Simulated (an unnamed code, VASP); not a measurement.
Two plane-wave programs on MgSe

```
CELL_PARAMETERS angstrom
0.00000 2.72550 2.72550
2.72550 0.00000 2.72550
2.72550 2.72550 0.00000
ATOMIC_POSITIONS crystal
Se 0.50000 0.50000 0.50000
Mg 0.00000 0.00000 0.00000
```

Alike in both runs: task single point; functional PBE0; k mesh 4 × 4 × 4; occupations fermi-dirac, width 0.05 eV; spin-orbit coupling, no magnetisation.

|  | VASP | unnamed code |
| --- | --- | --- |
| version | VASP 6.6.1 | unnamed code |
| potentials or method | VASP PAW PBE potentials, release 64 (Se, Mg) | unnamed-code PAW |
| plane-wave cutoff (eV) | 520 | 420 |
| valence electrons in the cell | 8 | 26 |

The unnamed code gave:

```
gap on the k mesh at the Fermi level (eV) : 3.24
least direct gap on the mesh (eV)         : 4.17
pressure (GPa)                            : 1.0
```

**Question.** Which values does VASP return?

**Answer.** gap on the k mesh at the Fermi level (eV): 3.25; least direct gap on the mesh (eV): 4.19; pressure (GPa): 0.6.

The two sets of potentials don't hold the same shells in valence.

Caveats: the k mesh is coarse (spacing up to 0.50 Å⁻¹), so the values aren't converged, least of all with exact exchange; the PAW data sets were made with another functional, which shifts forces and pressure a little (VASP); the PAW data sets come from PBE, with cores solved anew for the run's functional, which leaves a small shift of forces and pressure (unnamed code); the thresholds are loose for stress (unnamed code).

How long it took:

|  | VASP | unnamed code |
| --- | --- | --- |
| wall time | not given | 37 s |
| run on | 1 core | 2 threads |
| processor | Intel Xeon 6975P-C (Granite Rapids) | AMD EPYC 7R13 (Zen 3) |
| GPUs | none | 1 NVIDIA H100 GPU |
| launch command | `mpirun -np 1 vasp_ncl > vasp.out` | not recorded |

Each run was timed once on a shared host, so it is rough. A run may also have computed things that aren't shown. The unnamed code was a development build.
